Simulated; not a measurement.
The system is TiClO.

```xyz
6
Lattice="3.3800 0.0000 0.0000 0.0000 3.7900 0.0000 0.0000 0.0000 8.0300" Properties=species:S:1:pos:R:3 pbc="T T T"
Ti    1.6900    0.0000    7.0503
Ti    0.0000    1.8950    0.9797
Cl    0.0000    0.0000    5.4604
Cl    1.6900    1.8950    2.5696
O     0.0000    0.0000    0.5220
O     1.6900    1.8950    7.5080
```

Base run:

```yaml
Program: an electronic-structure code
Functional: r2SCAN
Potentials_or_basis: built-in PAW
Cutoff: "500 eV (not typed: the program's choice for these potentials)"
k_mesh: 8 × 7 × 4
Occupations: fermi-dirac, width 0.05 eV
Spin: no spin polarisation
Hubbard_terms: Ti d U = 4 eV
```

Its results: band gap on the k mesh none (metal or under the smearing width); pressure 3.9 GPa; largest force 1.679 eV/Å.

Q: The run is repeated on the same cell with these changes: hubbard terms from Ti d U = 4 eV to Ti d U = 8 eV. What comes out?

A: Band gap on the k mesh none (metal or under the smearing width); pressure 8.3 GPa; largest force 2.155 eV/Å.

Caveats: the cell's inner coordinates are idealised or old, which leaves forces on the atoms; U without spin polarisation on a metal has little footing; the PAW data sets come from PBE, with cores solved anew for the run's functional, which leaves a small shift of forces and pressure.

Of two timed runs behind this (r2SCAN+U band structure; inputs of 6 atoms), the shorter needed 45 s of wall time and the longer 56 s, on 2 threads of Arm Neoverse V1. Launch command: `dft run input.yaml --threads 2 --pin off --max-ram 5632MiB --backend cpu --events-out ev --progress --plain --runs-dir out`. The hosts were shared with other jobs. The program was a development build.
